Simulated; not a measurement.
**WS2: stiffness from a series of strains**

```
CELL_PARAMETERS angstrom
1.57900 0.91164 6.16333
-1.57900 0.91164 6.16333
0.00000 -1.82327 6.16333
ATOMIC_POSITIONS crystal
W 0.00000 0.00000 0.00000
S 0.75030 0.75030 0.75030
S 0.58100 0.58100 0.58100
```

Atoms are numbered in the order listed.

Conventional cell: a = 3.158 Å, b = 3.158 Å, c = 18.490 Å, α = 90.00°, β = 90.00°, γ = 120.00°. W (atom 1) has 6 S at 2.39 to 2.42 Å as nearest neighbours. S (atom 2) has 3 W at 2.39 Å as nearest neighbours. S (atom 3) has 3 W at 2.42 Å as nearest neighbours.

The cell comes from COD entry 9012192, which wasn't checked; take it as a given geometry.

No spin–orbit coupling, which matters for the heavy atoms here.

Theory: DFT, LDA, all-electron LAPW, scalar-relativistic.

Settings: a Γ-centred 13×13×13 k mesh, Fermi–Dirac smearing of 0.08 eV, basis error target 0.5 meV/atom, no spin polarisation.

The strain is applied along the Cartesian axes of the cell as listed (the other components stay zero). Fractional coordinates are held (clamped ions).

σ is the change of stress from the unstrained cell, whose pressure is -3.61 GPa (positive in compression); in σ tension is positive, so slopes are stress–strain coefficients at that pressure.

Only quantities that a quadratic follows smoothly over the whole series are listed; rougher ones are left out.

```
εxx = εyy  σzz (GPa)  σxx (GPa)
  -0.0300      -7.55     -12.60
  -0.0200      -4.75      -7.99
   0.0000       0.00       0.00
   0.0100       2.00       3.45
   0.0200       3.78       6.58
   0.0300       5.36       9.40
```

(1) Fit the series and read off the stiffness at zero strain.

(2) One run, at εxx = εyy = -0.0100, is withheld. Predict its row.

Results:

(1) Least-squares fits y = p0 + p1 x + p2 x² to the rows give σzz (GPa): p1 = 215, p2 = -1200; σxx (GPa): p1 = 366, p2 = -1800. So C13 + C23 = 215 GPa and C11 + C12 = 366 GPa, for these axes.

(2) The fits give -2.27, -3.84; the run gave -2.24, -3.81.

Time and hardware: 7 timed runs behind this (inputs of 3 atoms) took 3.7 to 6.3 min of wall time each (median 4.5 min), on one thread of Arm Neoverse V2 or Intel Xeon Platinum 8488C (Sapphire Rapids). Launch command: `dft run input.yaml --threads 1 --pin off --max-ram 6144MiB --backend cpu --events-out ev --progress --plain --runs-dir out`. The hosts were shared, so the times are rough. The program was a development build.
